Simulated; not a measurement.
The system is B2Ru.

```
Ru B
1.0
     2.86500    0.00000    0.00000
     0.00000    4.64500    0.00000
     0.00000    0.00000    4.04500
Ru B
2 4
Direct
  0.50000 0.50000 0.15080
  0.00000 0.00000 0.84920
  0.50000 0.69100 0.63900
  0.50000 0.30900 0.63900
  0.00000 0.19100 0.36100
  0.00000 0.80900 0.36100
```

```yaml
Program: an electronic-structure code
Task: relaxation of cell and atoms
Functional: PBEsol
Potentials_or_basis: built-in PAW
Cutoff: "420 eV (not typed: the program's choice for these potentials)"
k_mesh: 9 × 6 × 7
Occupations: fermi-dirac, width 0.05 eV
Spin: no spin polarisation
```

At the start: volume 8.97 Å³/atom.

How do energy, volume and symmetry change on relaxing?

It ends after 7 steps and the volume is 8.84 Å³/atom (-1.5 %); space group Pmmn (No. 59, to 0.05 Å).

The path:
| step | energy change (eV) | largest force (eV/Å) | volume (Å³) |
| --- | --- | --- | --- |
| 1 | 0.0000 | 0.4867 | 53.83 |
| 2 | -0.0269 | 0.3023 | 53.04 |
| 3 | -0.0353 | 0.0969 | 52.95 |
| 4 | -0.0365 | 0.0469 | 53.03 |
| 5 | -0.0366 | 0.0024 | 53.03 |
| 6 | -0.0366 | 0.0007 | 53.03 |
| 7 | -0.0358 | 0.0005 | 53.03 |

Final structure:
```cif
data_structure
_symmetry_space_group_name_H-M 'P 1'
_symmetry_Int_Tables_number 1
_cell_length_a 2.8499
_cell_length_b 4.6232
_cell_length_c 4.0250
_cell_angle_alpha 90.000
_cell_angle_beta 90.000
_cell_angle_gamma 90.000
_cell_volume 53.03
loop_
_atom_site_label
_atom_site_type_symbol
_atom_site_fract_x
_atom_site_fract_y
_atom_site_fract_z
_atom_site_occupancy
Ru1 Ru 0.50000 0.50000 0.15127 1
Ru2 Ru 0.00000 0.00000 0.84873 1
B1 B 0.50000 0.69594 0.63737 1
B2 B 0.50000 0.30406 0.63737 1
B3 B 0.00000 0.19594 0.36263 1
B4 B 0.00000 0.80406 0.36263 1
```

Caveat: the plane-wave basis is chosen anew once the cell has moved, so the energies of steps on either side of that aren't comparable; the PAW data sets come from PBE, with cores solved anew for the run's functional, which leaves a small shift of forces and pressure.

Cost: the PBEsol cell relaxation behind this (6 atoms in its input) needed 97 s of wall time on 2 threads of Intel Xeon at 2.5 GHz (Skylake/Cascade Lake), with a peak memory of 0.43 GiB. Command: `dft run input.yaml --threads 2 --pin off --max-ram 5632MiB --backend cpu --events-out ev --progress --plain --runs-dir out`. The host was shared, and the program was a development build.
